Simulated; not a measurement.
# Calculated 45Sc nuclear quadrupole resonance for Sc₂Si₂O₇

Cell: a structure deposited in the COD, taken as it stands.

Space group C2/m (No. 12); a = 6.5030, b = 8.4980, c = 4.6820 Å, β = 102.77°.

| site | Wyckoff | site symmetry | x | y | z |
| --- | --- | --- | --- | --- | --- |
| Sc | 4g | 2 | 0.5000 | 0.8094 | 0.0000 |
| Si | 4i | m | 0.2238 | 0.0000 | 0.4084 |
| O5 | 8j | 1 | 0.2358 | 0.1576 | 0.2137 |
| O9 | 2c | 2/m | 0.0000 | 0.0000 | 0.5000 |
| O10 | 4i | m | 0.3934 | 0.0000 | 0.7208 |

One atom of each set is listed; the run and its k-mesh use a cell of 11 atoms with edges of 5.35, 5.35, 4.68 Å.

The numbers come from a DFT calculation (PBE, plane waves and PAW (field gradients read without the response of the frozen cores, which leaves them typically 4 to 6 % off), scalar-relativistic, 420 eV cutoff, Γ-centred 4×4×5 k-points, Fermi–Dirac smearing 0.02 eV).

45Sc: I = 7/2, Q = -220.0 mb (year-2017 value). Static lattice, zero field.

Question: The simulated lines lie at 2.46, 2.75, 4.35, 5.22 MHz. What are |C_Q|, η and |V_zz| at Sc?

Answer: For I = 7/2 and η = 0 the lines are |C_Q|/14 times 1, 2 and 3; η shifts the lowest up most. At large η the states mix, and weaker lines appear at sums of the main ones; lines under 5 % of the strongest are left out. Here |C_Q| = 20.8 MHz, η = 0.50 and |V_zz| = 3.92 × 10²¹ V/m². The calculation gives V_zz positive; the lines don't show the sign. The site has 6 O at 2.08–2.19 Å.

At this cell the PBE pressure is 6 GPa, so with PBE the cell would grow if it were relaxed. The largest force is 0.4 eV/Å, so the atoms aren't at the calculated equilibrium and relaxing them would move these values.

The run behind this (11 atoms in its input) needed 6.9 s of wall time on one thread of Intel Xeon 6975P-C (Granite Rapids), with a peak memory of 0.51 GiB. The command was `dft run input.yaml --threads 1 --pin off --max-ram 3072MiB --backend cpu --events-out ev --progress --plain --runs-dir out`. The host was shared, so the time is rough. The program was a development build.
